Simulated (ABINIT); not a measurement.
SnSb:

```
Sb Sn
1.0
     3.80331    0.00000    0.00000
     0.00000    3.80331    0.00000
     0.00000    0.00000    3.80331
Sb Sn
1 1
Direct
  0.00000 0.00000 0.00000
  0.50000 0.50000 0.50000
```

Measurements of this composition are mostly on another form, of space group No. 166.

```yaml
Program: ABINIT 10.8.3 (patched build)
Task: relaxation of cell and atoms
Functional: AM05
Potentials_or_basis: PseudoDojo NC SR PBEsol v0.4.1 standard
Cutoff: 1088 eV
k_mesh: 5 × 5 × 5
Occupations: fermi-dirac, width 0.05 eV
Spin: no spin polarisation
```

At the start: pressure -3.1 GPa; volume 27.51 Å³/atom.

Q: Where does the relaxation end?

A: Over 5 steps the energy falls by 14.7 meV/atom and the volume is 26.05 Å³/atom (-5.3 %); space group Pm-3m (No. 221, to 0.05 Å).

Step by step:
```tsv
step	energy change (eV)	largest force (eV/Å)	pressure (GPa)	volume (Å³)
1	0.0000	0.0000	-3.06	55.02
2	-0.0091	0.0000	-2.60	54.50
3	-0.0291	0.0000	0.33	51.84
4	-0.0294	0.0000	-0.02	52.12
5	-0.0294	0.0000	0.00	52.10
```

Final structure:
```
Sb Sn
1.0
     3.73501    0.00000    0.00000
     0.00000    3.73501    0.00000
     0.00000    0.00000    3.73501
Sb Sn
1 1
Direct
  0.00000 0.00000 0.00000
  0.50000 0.50000 0.50000
```

Caveat: the potentials were made for another functional, which shifts forces and pressure.

Cost: the AM05 cell relaxation behind this (2 atoms in its input) took 2.2 min of wall time on one thread of Arm Neoverse V2. Launch command: `abinit run.abi > log 2>&1`. The host was shared with other jobs.
